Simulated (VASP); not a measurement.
# MnAu4 (I4/m) in VASP: convergence with SIGMA

Aim: find how far SIGMA must go before the results for MnAu4 settle, at PBE. This setting moves, with any that are tied to it; all else stays.

All numbers are computed with VASP 6.6.1; they aren't measurements. Logs are shortened: lines on timing, memory, paths and dates and some standing lists are left out, and cuts for length are marked.

### Step 1. The structure

The structure is tetragonal, space group I4/m (No. 87). The conventional cell has a = 6.531 Å, b = 6.531 Å, c = 4.002 Å, α = 90.00°, β = 90.00°, γ = 90.00°. Au (site symmetry m) has 9 Au at 2.85 to 2.98 Å and 3 Mn at 2.86 to 2.93 Å as nearest neighbours. Around Mn (site symmetry 4/m) lie 12 Au at 2.86 to 2.93 Å.

The cell is a database's computed one.

### Step 2. With SIGMA 0.3 eV

INCAR

```
  PREC = Accurate
  ENCUT = 520
  EDIFF = 1E-6
  ISMEAR = 1
  SIGMA = 0.3
  LREAL = F
  LASPH = T
  NELM = 150
  ALGO = Normal
  ISIF = 2
  LWAVE = F
  LCHARG = F
  ISPIN = 2
  MAGMOM = 0 0 0 0 4
  LORBIT = 11
  LMAXMIX = 4
  GGA = PE
```

KPOINTS

```
regular mesh
0
Gamma
  8 8 8
```

POSCAR

```
MnAu4
1.0
   -3.2652766479      3.2652766479      2.0010586799
    3.2652766479     -3.2652766479      2.0010586799
    3.2652766479      3.2652766479     -2.0010586799
Au Mn
4 1
Direct
    0.6015449650      0.2046117350      0.8061567000
    0.7953882650      0.6015449650      0.3969332300
    0.2046117350      0.3984550350      0.6030667700
    0.3984550350      0.7953882650      0.1938433000
    0.0000000000      0.0000000000      0.0000000000
```

Potentials or basis: VASP PAW PBE potentials, release 64 (Au, Mn_pv).

Started as:

```
cat potpaw_PBE.64/Au/POTCAR potpaw_PBE.64/Mn_pv/POTCAR > POTCAR
mpirun -np 1 vasp_std > vasp.out
```

Run time: 6.3 min. Hardware: 1 thread of Intel Xeon Platinum 8559C (Emerald Rapids), shared host; peak memory 0.52 GiB.

Results:

| Quantity | Value |
| --- | --- |
| Free energy | -22.3001 eV |
| Pressure | 1.7 GPa |
| Largest force | 0.029 eV/Å |
| Band gap on the k mesh | none (metal or under the smearing width) |
| Net moment | 4.14 μB per cell |
| Site moments | Au +0.02; Mn +3.96 μB |
| Valence electrons inside the program's atomic spheres | Au 9.67; Mn 11.36 |

### Step 3. With SIGMA 0.2 eV

INCAR, as its differences from that of step 2:

```diff
@@ -4,3 +4,3 @@
   ISMEAR = 1
-  SIGMA = 0.3
+  SIGMA = 0.2
   LREAL = F
```

KPOINTS is that of step 2.

POSCAR is that of step 2.

Potentials or basis: VASP PAW PBE potentials, release 64 (Au, Mn_pv).

Started as:

```
cat potpaw_PBE.64/Au/POTCAR potpaw_PBE.64/Mn_pv/POTCAR > POTCAR
mpirun -np 1 vasp_std > vasp.out
```

Wall time 7.1 min (1 thread of Intel Xeon Platinum 8559C (Emerald Rapids), shared host); peak memory 0.52 GiB.

What came out:

- Free energy: -22.2998 eV
- Pressure: 1.7 GPa
- Largest force: 0.030 eV/Å
- Band gap on the k mesh: none (metal or under the smearing width)
- Net moment: 4.15 μB per cell
- Site moments: Au +0.02; Mn +3.96 μB
- Valence electrons inside the program's atomic spheres: Au 9.67; Mn 11.36

### Step 4. With SIGMA 0.15 eV

INCAR, as its differences from that of step 3:

```diff
@@ -4,3 +4,3 @@
   ISMEAR = 1
-  SIGMA = 0.2
+  SIGMA = 0.15
   LREAL = F
```

KPOINTS is that of step 3.

POSCAR is that of step 3.

Started as:

```
cat potpaw_PBE.64/Au/POTCAR potpaw_PBE.64/Mn_pv/POTCAR > POTCAR
mpirun -np 1 vasp_std > vasp.out
```

Wall time 6.7 min (1 thread of Intel Xeon Platinum 8559C (Emerald Rapids), shared host); peak memory 0.52 GiB.

Results:

```yaml
Free_energy: -22.2996 eV
Pressure: 1.7 GPa
Largest_force: 0.030 eV/Å
Band_gap_on_the_k_mesh: none (metal or under the smearing width)
Net_moment: 4.16 μB per cell
Site_moments: Au +0.02; Mn +3.97 μB
Valence_electrons_inside_the_program's_atomic_spheres: Au 9.67; Mn 11.36
```

### Step 5. With SIGMA 0.1 eV

INCAR, as its differences from that of step 4:

```diff
@@ -4,3 +4,3 @@
   ISMEAR = 1
-  SIGMA = 0.15
+  SIGMA = 0.1
   LREAL = F
```

KPOINTS is that of step 4.

POSCAR is that of step 4.

Started as:

```
cat potpaw_PBE.64/Au/POTCAR potpaw_PBE.64/Mn_pv/POTCAR > POTCAR
mpirun -np 1 vasp_std > vasp.out
```

Run time: 6.5 min. Hardware: 1 thread of Intel Xeon Platinum 8559C (Emerald Rapids), shared host; peak memory 0.51 GiB.

What came out:

| Property | Result |
| --- | --- |
| Free energy | -22.2996 eV |
| Pressure | 1.7 GPa |
| Largest force | 0.030 eV/Å |
| Band gap on the k mesh | none (metal or under the smearing width) |
| Net moment | 4.18 μB per cell |
| Site moments | Au +0.02; Mn +3.97 μB |
| Valence electrons inside the program's atomic spheres | Au 9.67; Mn 11.36 |

### Step 6. With SIGMA 0.05 eV

INCAR, as its differences from that of step 5:

```diff
@@ -4,3 +4,3 @@
   ISMEAR = 1
-  SIGMA = 0.1
+  SIGMA = 0.05
   LREAL = F
```

KPOINTS is that of step 5.

POSCAR is that of step 5.

Potentials or basis: VASP PAW PBE potentials, release 64 (Au, Mn_pv).

Started as:

```
cat potpaw_PBE.64/Au/POTCAR potpaw_PBE.64/Mn_pv/POTCAR > POTCAR
mpirun -np 1 vasp_std > vasp.out
```

Wall time 6.5 min (1 thread of Intel Xeon Platinum 8559C (Emerald Rapids), shared host); peak memory 0.52 GiB.

Results:

* Free energy: -22.2998 eV
* Pressure: 1.8 GPa
* Largest force: 0.030 eV/Å
* Band gap on the k mesh: none (metal or under the smearing width)
* Net moment: 4.19 μB per cell
* Site moments: Au +0.02; Mn +3.98 μB
* Valence electrons inside the program's atomic spheres: Au 9.67; Mn 11.36

### Step 7. With SIGMA 0.02 eV

INCAR, as its differences from that of step 6:

```diff
@@ -4,3 +4,3 @@
   ISMEAR = 1
-  SIGMA = 0.05
+  SIGMA = 0.02
   LREAL = F
```

KPOINTS is that of step 6.

POSCAR is that of step 6.

Started as:

```
cat potpaw_PBE.64/Au/POTCAR potpaw_PBE.64/Mn_pv/POTCAR > POTCAR
mpirun -np 1 vasp_std > vasp.out
```

It took 6.9 min on 1 thread of Intel Xeon Platinum 8559C (Emerald Rapids), shared host; peak memory 0.51 GiB.

Results:

| Quantity | Value |
| --- | --- |
| Free energy | -22.3000 eV |
| Pressure | 1.8 GPa |
| Largest force | 0.030 eV/Å |
| Band gap on the k mesh | none (metal or under the smearing width) |
| Net moment | 4.18 μB per cell |
| Site moments | Au +0.02; Mn +3.97 μB |
| Valence electrons inside the program's atomic spheres | Au 9.67; Mn 11.36 |

### Step 8. With SIGMA 0.01 eV

INCAR, as its differences from that of step 7:

```diff
@@ -4,3 +4,3 @@
   ISMEAR = 1
-  SIGMA = 0.02
+  SIGMA = 0.01
   LREAL = F
```

KPOINTS is that of step 7.

POSCAR is that of step 7.

Potentials or basis: VASP PAW PBE potentials, release 64 (Au, Mn_pv).

Started as:

```
cat potpaw_PBE.64/Au/POTCAR potpaw_PBE.64/Mn_pv/POTCAR > POTCAR
mpirun -np 1 vasp_std > vasp.out
```

OUTCAR:

```text
PREC = Accurate
   ENCUT = 520
   EDIFF = 1E-6
   ISMEAR = 1
   LREAL = F
   LASPH = T
   NELM = 150
   ISIF = 2
   ISPIN = 2
   LORBIT = 11
   GGA = PE

 ion  position               nearest neighbor table
   1  0.602  0.205  0.806-   4 2.85   4 2.85   5 2.86   5 2.86   2 2.88   3 2.88   3 2.91   2 2.91
                             2 2.91   3 2.91   5 2.93   4 2.98
   2  0.795  0.602  0.397-   3 2.85   3 2.85   5 2.86   5 2.86   4 2.88   1 2.88   1 2.91   4 2.91
                             4 2.91   1 2.91   5 2.93   3 2.98
   3  0.205  0.398  0.603-   2 2.85   2 2.85   5 2.86   5 2.86   4 2.88   1 2.88   1 2.91   4 2.91
                             1 2.91   4 2.91   5 2.93   2 2.98
   4  0.398  0.795  0.194-   1 2.85   1 2.85   5 2.86   5 2.86   2 2.88   3 2.88   2 2.91   3 2.91
                             2 2.91   3 2.91   5 2.93   1 2.98
   5  0.000  0.000  0.000-   2 2.86   1 2.86   4 2.86   2 2.86   3 2.86   1 2.86   4 2.86   3 2.86
                             2 2.93   3 2.93   1 2.93   4 2.93

  LATTYP: Found a body centered tetragonal cell.
 ALAT       =     6.5305532958
 C/A-ratio  =     0.6128297525

  Lattice vectors:

 A1 = (  -3.2652766479,   3.2652766479,   2.0010586799)
 A2 = (   3.2652766479,  -3.2652766479,   2.0010586799)
 A3 = (   3.2652766479,   3.2652766479,  -2.0010586799)

Analysis of symmetry for initial positions (statically):
=====================================================================
 Subroutine PRICEL returns:
 Original cell was already a primitive cell.

 Routine SETGRP: Setting up the symmetry group for a
[... 1145 lines left out ...]
      5       2.9762      1.00000
      6       2.9762      1.00000
[... 925 lines left out ...]
     35      14.2456      0.00000
     36      15.8772      0.00000

 [... further k-points ...]

------------------------ aborting loop because EDIFF is reached ----------------------------------------

  FORCE on cell =-STRESS in cart. coord.  units (eV):
  Direction    XX          YY          ZZ          XY          YZ          ZX
  --------------------------------------------------------------------------------------
  -------------------------------------------------------------------------------------
  Total        0.9448463      0.9448463      0.9359768      0.0000001      0.0000000      0.0000000
  in kB       17.7382998     17.7382998     17.5717857      0.0000026      0.0000000      0.0000000
  external PRESSURE =      17.6827951 kB  Pullay stress =       0.0000000 kB

 VOLUME and BASIS-vectors are now :
 -----------------------------------------------------------------------------
  energy-cutoff  :      520.00
  volume of cell :       85.34
      direct lattice vectors                 reciprocal lattice vectors
    -3.265276648  3.265276648  2.001058680     0.000000000  0.153126382  0.249867735
     3.265276648 -3.265276648  2.001058680     0.153126382  0.000000000  0.249867735
     3.265276648  3.265276648 -2.001058680     0.153126382  0.153126382  0.000000000

 POSITION                                       TOTAL-FORCE (eV/Angst)
 -----------------------------------------------------------------------------------
      1.33623      3.92842      0.00000         0.030067      0.001583      0.000000
      0.66314      1.92905      2.00106         0.001583     -0.030067      0.000000
      2.60213      1.33623     -0.00000        -0.001583      0.030067      0.000000
      1.92905     -0.66314      2.00106        -0.030067     -0.001583     -0.000000
      0.00000      0.00000      0.00000        -0.000000     -0.000000      0.000000
 -----------------------------------------------------------------------------------
    total drift:                               -0.000000     -0.000000     -0.000000

  FREE ENERGIE OF THE ION-ELECTRON SYSTEM (eV)
  ---------------------------------------------------
  free  energy   TOTEN  =       -22.2999463757 eV

  energy  without entropy=      -22.2999194958  energy(sigma->0) =      -22.29993742

 total charge

# of ion       s       p       d       tot
------------------------------------------
    1        0.578   0.369   8.722   9.669
    2        0.578   0.369   8.722   9.669
    3        0.578   0.369   8.722   9.669
    4        0.578   0.369   8.722   9.669
    5        0.245   6.182   4.934  11.362
--------------------------------------------------
tot          2.558   7.657  39.821  50.036

 magnetization (x)

# of ion       s       p       d       tot
------------------------------------------
    1       -0.019  -0.014   0.054   0.022
    2       -0.019  -0.014   0.054   0.022
    3       -0.019  -0.014   0.054   0.022
    4       -0.019  -0.014   0.054   0.022
    5        0.033   0.024   3.917   3.975
--------------------------------------------------
tot         -0.042  -0.030   4.134   4.061
```

stdout:

```text
POSCAR found type information on POSCAR AuMn
 POSCAR found :  2 types and       5 ions
 scaLAPACK will be used
 LDA part: xc-table for (Slater+PW92), standard interpolation
 POSCAR, INCAR and KPOINTS ok, starting setup
 FFT: planning ... GRIDC
 FFT: planning ... GRID_SOFT
 FFT: planning ... GRID
 WAVECAR not read
 entering main loop
```

Wall time 6.8 min (1 thread of Intel Xeon Platinum 8559C (Emerald Rapids), shared host); peak memory 0.52 GiB.

What came out:

| Property | Result |
| --- | --- |
| Free energy | -22.2999 eV |
| Pressure | 1.8 GPa |
| Largest force | 0.030 eV/Å |
| Band gap on the k mesh | none (metal or under the smearing width) |
| Net moment | 4.18 μB per cell |
| Site moments | Au +0.02; Mn +3.98 μB |
| Valence electrons inside the program's atomic spheres | Au 9.67; Mn 11.36 |

### Step 9. Summary

```csv
SIGMA,"energy less the tightest run, at zero smearing (meV/atom)",pressure (GPa),largest site moment (μB),SCF cycles,CPU time (s),peak memory (GiB)
0.3 eV,-0.01,1.67,3.96,14,380,0.52
0.2 eV,0.09,1.69,3.96,14,430,0.52
0.15 eV,0.09,1.71,3.97,14,400,0.52
0.1 eV,0.05,1.74,3.97,14,390,0.51
0.05 eV,0.00,1.77,3.98,14,390,0.52
0.02 eV,-0.01,1.76,3.97,14,410,0.51
0.01 eV,0.00,1.77,3.98,14,410,0.52
```

Against the tightest run, the energy stays within 1 meV/atom from 0.3 eV on; the pressure stays within 0.1 GPa from 0.3 eV on; the largest site moment stays within 0.02 μB from 0.3 eV on. Narrower smearing needs a denser k mesh, so at a fixed mesh the narrowest width isn't the most accurate. The tightest run that finished is the yardstick and may itself not be fully converged.
